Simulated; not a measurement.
Exchange couplings of MnSe against the energies of its magnetic orders, calculated with an electronic-structure code

Space group F-43m (No. 216), 2 atoms in the cell of the first input below: a = 4.115 Å, b = 4.115 Å, c = 4.115 Å, α = 60.00°, β = 60.00°, γ = 60.00°.

The structure is a measured one, not always of the ambient phase, taken without relaxation (pressure -3.1 GPa with this functional, without spin–orbit coupling). Functional: LDA.

The couplings come from the ferromagnetic state by the force theorem with constrained moments:

```yaml
crystal:
  lattice:
    - [0.0, 2.9099991734, 2.9099991734]
    - [2.9099991734, 0.0, 2.9099991734]
    - [2.9099991734, 2.9099991734, 0.0]
  atoms:
    - { symbol: Mn, position: [0.0, 0.0, 0.0], spin: 4.53 }
    - { symbol: Se, position: [0.75, 0.75, 0.75] }
basis:
  ecutwfc: 420
  ecutrho_ratio: 4
kpoints:
  mp_grid: { grid: [10, 10, 10] }
  band_path:
    path:
      - [[0.0, 0.0, 0.0], [-0.5, -0.5, 0.0], [-0.375, -0.375, 0.25]]
      - [[-0.375, 0.0, 0.375], [0.0, 0.0, 0.0], [0.0, 0.0, 0.5], [-0.5, -0.25, 0.25], [-0.5, -0.5, 0.0]]
    npoints: 6
hamiltonian:
  xc: lda
scf:
  occupations: { method: gaussian, width: 0.05 }
  lower_state_search: "off"
output:
  forces: true
  stress: true
  eigenvalues: true
  populations: true
  eigenstates:
    nscf_kmesh: { grid: [10, 10, 10] }
    top_band: c36
    exchange_couplings: { magnetic: [{ site: 0 }], antisymmetric: true }
    magnetocrystalline_anisotropy: {}
magnetization:
  spin_polarized: true
checkpoint:
  read: start.run
  write: ck
  compress: false
  write_wavefunctions: false
  write_every: 100000
```

```bash
dft run input.yaml --threads 4 --pin off --max-ram 9216MiB --backend cpu --events-out ev --progress --plain --runs-dir out
```

start.run is the saved state of an earlier run of the same cell.

Time: 2.2 min on 4 threads of AMD EPYC 7R43 64-Core Processor (Zen 3), on a shared host, peak memory 2.3 GiB.

Couplings between Mn atoms, for E = −Σ(i≠j) J_ij e_i·e_j with unit vectors (each pair counted twice):

```tsv
distance (Å)	neighbours	J (meV)
4.115	12	-27.208
5.820	6	7.629
7.128	24	0.951
8.231	12	0.139
9.202	24	-0.085
10.081	8	-0.247
10.888	48	0.136
11.640	6	-1.313
12.346	24	-0.401
12.346	12	-0.086
```

28 shells out to 20.2 Å enter the sums below; those further out add -0.99 meV to J(0).

The program gives no ordering temperature for this run: by its own couplings the state isn't the lowest.

At rigid moments, leaving out the upper third of the empty bands moves a coupling by under 1 % of the largest.

**Question.** What energy per Mn above the ferromagnet does the model give for the order with wave vector q = (0.000, 0.000, 0.500) in units of the reciprocal cell vectors?

**Answer.** E(q) − E(0) = Σ J_ij (1 − cos q·R_ij). The shells that add most, as J × Σ(1 − cos): -27.208 × 12.00 at 4.12 Å, 7.629 × 12.00 at 5.82 Å, 0.951 × 24.00 at 7.13 Å, 0.507 × 24.00 at 14.84 Å, -0.228 × 48.00 at 17.46 Å, 0.219 × 48.00 at 19.30 Å, and -13.04 meV from the 22 other shells kept; in all -213.43 meV.

Each order was then solved self-consistently. The input for the first:

```yaml
crystal:
  lattice:
    - [0.0, 2.9099991734, 2.9099991734]
    - [2.9099991734, 0.0, 2.9099991734]
    - [5.8199983468, 5.8199983468, 0.0]
  atoms:
    - { symbol: Mn, position: [0.0, 0.0, 0.0], spin: 5.0 }
    - { symbol: Se, position: [0.75, 0.75, 0.375] }
    - { symbol: Mn, position: [0.0, 0.0, 0.5], spin: -5.0 }
    - { symbol: Se, position: [0.75, 0.75, 0.875] }
basis:
  ecutwfc: 420
  ecutrho_ratio: 4
kpoints:
  mp_grid: { grid: [10, 10, 5] }
hamiltonian:
  xc: lda
scf:
  occupations: { method: gaussian, width: 0.05 }
output:
  forces: true
  stress: true
  eigenvalues: true
  populations: true
  write_density: true
  write_potential: true
  elf: true
  volumetric_format: npy
magnetization:
  spin_polarized: true
```

```bash
dft run input.yaml --threads 4 --pin off --max-ram 9216MiB --backend cpu --events-out ev --progress --plain --runs-dir out
```

Time: 7.7 s on 4 threads of AMD EPYC 7R43 64-Core Processor (Zen 3), on a shared host, peak memory 0.67 GiB.

Total energies count from the ferromagnet on the 10×10×10 mesh, or from a ferromagnetic run in the same doubled cell where its mesh isn't the equal of that (spin moment 4.11 μB); spirals count from the spiral at q = 0.

```
                            order                    q  model (meV)  total energies (meV)  largest spin moment (μB)  gap on the mesh (eV)
collinear order in a doubled cell    0.000 0.000 0.500      -213.43               -212.63                      4.00                  0.52
collinear order in a doubled cell    0.000 0.500 0.500      -398.98               -274.12                      3.95                  1.05
                      flat spiral  -0.500 -0.500 0.000      -398.98               -274.13                      3.79                     –
                      flat spiral  -0.375 -0.375 0.250      -365.39               -273.95                      3.79                     –
                      flat spiral  -0.250 -0.250 0.000      -147.35               -146.12                      3.89                     –
                      flat spiral  -0.188 -0.188 0.125      -164.37               -156.84                      3.89                     –
                      flat spiral   -0.188 0.000 0.188      -154.89               -153.40                      3.89                     –
                      flat spiral  -0.125 -0.125 0.000       -40.86                -40.81                      3.96                     –
                      flat spiral  -0.375 -0.375 0.000      -333.69               -239.04                      3.82                     –
```

The model has the sign of the total energies in all 9 rows (8 distinct orders), and meets their size within a tenth for 5, within a factor of two for 4 more; the largest miss is 124.86 meV. The lowest state tried has q = (-0.500, -0.500, 0.000), 274.13 meV under the ferromagnet. The couplings are derived for small turns about the ferromagnet. Spiral moments are integrated over Gaussian weights, collinear ones over spheres. The order at q = (0.000, 0.500, 0.500) was solved both ways, and the two energies agree within 0.1 meV. By its own couplings the ferromagnet isn't the lowest state: J(q) is largest at q = (0.100, -0.500, -0.400).

Caveats: couplings not converged in the mesh; each run may end in a state that is not the lowest; no spin–orbit coupling; the ferromagnetic state is metallic at this level, and the convergence of the total energies in the k-mesh was not tested; the order found in nature may be another, or none; without a Hubbard U the functional can make an insulator metallic, should this be one.

The nearest-neighbour coupling of -27.208 meV dominates and makes the ferromagnet unstable. This is what superexchange through Se predicts for high-spin d⁵ Mn: with the majority shell full, virtual hopping lowers the energy mainly between antiparallel neighbours.

The pair model describes the long-wavelength spirals well but overbinds the deepest orders, giving -398.98 meV against -274.12 meV at q = (0.000, 0.500, 0.500). Couplings taken from the metallic ferromagnet probably miss the electronic rearrangement at large spin angles. The order at (0.000, 0.000, 0.500) breaks this pattern: it is also far from ferromagnetic and opens a gap, yet agrees closely, perhaps through cancellation.

On the frustrated fcc Mn lattice, nearest-neighbour exchange alone leaves the line from X to W degenerate, so weaker, more distant couplings choose the order. Zinc-blende MnSe is known for type-III antiferromagnetism, at W, which is absent from the total energies; the calculation therefore supports strong antiferromagnetic exchange, but not a type-I ground state.
